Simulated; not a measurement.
## Ba3Ca2Si2N6: Coordination and ¹³⁵Ba quadrupole coupling

Cell: a Materials Project structure (computed, not necessarily an observed phase), atoms as given.

Space group C2/c (No. 15); a = 10.1488, b = 6.8840, c = 13.4410 Å, β = 101.89°.

| site | Wyckoff | site symmetry | x | y | z |
| --- | --- | --- | --- | --- | --- |
| Ba1 | 4e | 2 | 0.5000 | 0.0966 | 0.2500 |
| Ba3 | 8f | 1 | 0.5594 | 0.7619 | 0.4927 |
| Ca | 8f | 1 | 0.1514 | 0.0612 | 0.2185 |
| Si | 8f | 1 | 0.7792 | 0.8514 | 0.0795 |
| N15 | 8f | 1 | 0.9368 | 0.9536 | 0.1301 |
| N19 | 8f | 1 | 0.2873 | 0.0906 | 0.0540 |
| N23 | 8f | 1 | 0.6677 | 0.8979 | 0.1607 |

One atom of each set is listed; the run and its k-mesh use a cell of 26 atoms with edges of 6.13, 6.13, 13.44 Å.

Computed with an electronic-structure code: DFT, PBE, plane waves and PAW, scalar-relativistic, 420 eV cutoff, Γ-centred 5×5×2 k-points, Fermi–Dirac smearing 0.02 eV.

Q(¹³⁵Ba) = 153.0 mb.

(1) Order the Ba environments from the weakest to the strongest quadrupole coupling.
A. Ba1: 6 N at 2.66–3.04 Å
B. Ba3: 4 N at 2.69–2.91 Å; also 3 N at 3.21–3.34 Å

## Answers

(1) A (24.7 MHz, η = 0.35), B (41.1 MHz, η = 0.94).

Like point charges on the first shell alone (each adding as 1/d³) would give the same order.

Without spin–orbit coupling (the program notes it for Ba) the gradients can shift by some per cent, and by up to a factor of two, as the program warns.

The run behind this (26 atoms in its input) needed 52 s of wall time on one thread of Intel Xeon 6975P-C (Granite Rapids). Command: `dft run input.yaml --threads 1 --pin off --max-ram 2560MiB --backend cpu --events-out ev --progress --plain --runs-dir out`. The host was shared, and the program was a development build.
